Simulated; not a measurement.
## Calculated Na-23 nuclear quadrupole resonance for Na2SnCSO7

Cell: a Materials Project structure (computed, not necessarily an observed phase), atoms as given.

Space group P2_1/m (No. 11); a = 5.4766, b = 7.1066, c = 9.3795 Å, β = 92.67°.

| site | Wyckoff | site symmetry | x | y | z |
| --- | --- | --- | --- | --- | --- |
| Na | 4f | 1 | 0.7650 | 0.4959 | 0.7900 |
| Sn | 2e | m | 0.2334 | 0.7500 | 0.6260 |
| C | 2e | m | 0.2632 | 0.7500 | 0.9173 |
| S | 2e | m | 0.2681 | 0.2500 | 0.6065 |
| O11 | 2e | m | 0.7339 | 0.2500 | 0.9481 |
| O12 | 2e | m | 0.0543 | 0.7500 | 0.8385 |
| O13 | 2e | m | 0.4634 | 0.7500 | 0.8437 |
| O14 | 4f | 1 | 0.1406 | 0.0812 | 0.6631 |
| O16 | 2e | m | 0.7548 | 0.7500 | 0.5548 |
| O17 | 2e | m | 0.5297 | 0.2500 | 0.6534 |

One atom of each set is listed.

The numbers come from a DFT calculation (PBE, plane waves and PAW, scalar-relativistic, 420 eV cutoff, Γ-centred 4×3×3 k-points, Fermi–Dirac smearing 0.02 eV).

Na-23: I = 3/2, Q = 104.0 mb (year-2017 value). Static lattice, zero field.

(1) At which frequencies do the Na-23 NQR lines lie?

Answers

(1) For I = 3/2 there is one line, ν = (|C_Q|/2)(1 + η²/3)^½.

```tsv
site	atoms	V_zz (10²¹ V/m²)	C_Q (MHz)	η	line frequencies (MHz)
Na	4	-0.74	-1.85	0.50	0.964
```

The largest force is 0.7 eV/Å, so the atoms aren't at the calculated equilibrium and relaxing them would move these values.

The run behind this (24 atoms in its input) took 27 s of wall time on one thread of Intel Xeon 6975P-C (Granite Rapids). Launch command: `dft run input.yaml --threads 1 --pin off --max-ram 2560MiB --backend cpu --events-out ev --progress --plain --runs-dir out`. The host was shared, so the time is rough. The program was a development build.
